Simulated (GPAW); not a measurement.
The system is TiSi.

```xyz
2
Lattice="1.8162 -2.1176 0.0000 1.8162 2.1176 0.0000 0.0000 0.0000 3.8039" Properties=species:S:1:pos:R:3 pbc="T T T"
Ti    1.8162    0.0000    0.0000
Si    0.0000    0.0000    1.9020
```

The cell comes from a database or a generator and needn't be the stable form of this composition.

```yaml
Program: GPAW 26.7.0
Task: single point
Functional: PBE
Potentials_or_basis: GPAW PAW data sets (gpaw-data 1.2.1)
Cutoff: 600 eV
Basis: pw
k_mesh: 10 × 10 × 7
Occupations: fermi-dirac, width 0.05 eV
Spin: no spin polarisation
```

On this cell: pressure 0.1 GPa; largest force under 0.003 eV/Å; band gap on the k mesh none (metal or under the smearing width).

The same run follows on a disturbed copy (atoms moved at random, drawn with an rms of 0.05 Å):

```
CELL_PARAMETERS angstrom
1.81618 -2.11762 0.00000
1.81618 2.11762 0.00000
0.00000 0.00000 3.80393
ATOMIC_POSITIONS crystal
Ti 0.49956 0.50879 0.99349
Si 0.00715 0.00415 0.48948
```

**Question.** What changes?

**Answer.** The energy (extrapolated to zero smearing) moves by +0.7 meV/atom; pressure 0.2 GPa; largest force 0.137 eV/Å; band gap on the k mesh none (metal or under the smearing width).

Forces in eV/Å, atoms in the order of the input:
```
Ti   0.033 -0.027 -0.130
Si  -0.033  0.027  0.130
```

Stress tensor (GPa, compression positive):
```
-0.18  0.00 -0.01
 0.00 -0.01  0.03
-0.01  0.03  0.67
```

Run times: of two timed runs behind this (PBE single point; inputs of 2 atoms), the shorter needed 34 s of wall time and the longer 90 s, on one thread of Arm Neoverse V1. The hosts were shared with other jobs.
